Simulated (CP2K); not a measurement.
Crystal: ZrO2.

```
Zr O
1.0
     5.26000    0.00000    0.00000
     0.00000    5.06800    0.00000
     0.00000    0.00000    5.07700
Zr O
4 8
Direct
  0.53000 0.73300 0.25000
  0.47000 0.26700 0.75000
  0.03000 0.26700 0.25000
  0.97000 0.73300 0.75000
  0.72900 0.46300 0.50000
  0.27100 0.53700 0.00000
  0.22900 0.53700 0.50000
  0.77100 0.46300 0.00000
  0.86100 0.93200 0.39400
  0.13900 0.06800 0.89400
  0.36100 0.06800 0.39400
  0.63900 0.93200 0.89400
```

Measurements of this composition are mostly on another form, of space group No. 14.

Program: CP2K 2026.2. Alike in all runs: task band structure; no spin polarisation; cell as given; k mesh 5 × 5 × 5.

Order these runs on this cell by their band gap on the k mesh, lowest first.
A. level LDA; potentials or basis GTH_POTENTIALS Zr GTH-PADE-q12, O GTH-PADE-q6; TZVP-MOLOPT-PBE-GTH basis; smearing fermi-dirac 0.05 eV; NGRIDS 5; bands added on the path 2; CUTOFF of the grids 600 Ry
B. level TB-mBJ; potentials or basis POTENTIAL_UZH Zr GTH-PBE-q12, O GTH-PBE-q6; TZVP-MOLOPT-PBE-GTH basis; smearing fermi-dirac 0.05 eV; NGRIDS 4; bands added on the path 4; CUTOFF of the grids 850 Ry
C. level r2SCAN; potentials or basis POTENTIAL_UZH Zr GTH-SCAN-q12, O GTH-SCAN-q6; TZVP-MOLOPT-SCAN-GTH basis; smearing fermi-dirac 0.0259 eV; NGRIDS 4; bands added on the path 2; CUTOFF of the grids 850 Ry

A (3.71 eV), B (4.13 eV), C (4.41 eV).

Caveats: the basis of atomic orbitals isn't converged, which shifts pressures, moduli and gaps; this is a model potential without an energy functional, so only levels have meaning (some runs).

A k mesh can miss the band edges.

Runs at the PBE level aren't shown here.

Wall-clock times with 12 atoms in the input: LDA band structure, 30 s; r2SCAN band structure, 81 s; TB-mBJ band structure, 1.8 min. They ran on 8 MPI ranks of AMD EPYC 9R45 (Zen 5). Launch command: `OMP_NUM_THREADS=1 mpirun -n 8 cp2k.psmp -i zro2_bands.inp -o zro2_bands.out`. This isn't a like-for-like benchmark. The hosts were shared with other jobs, which can slow a run.
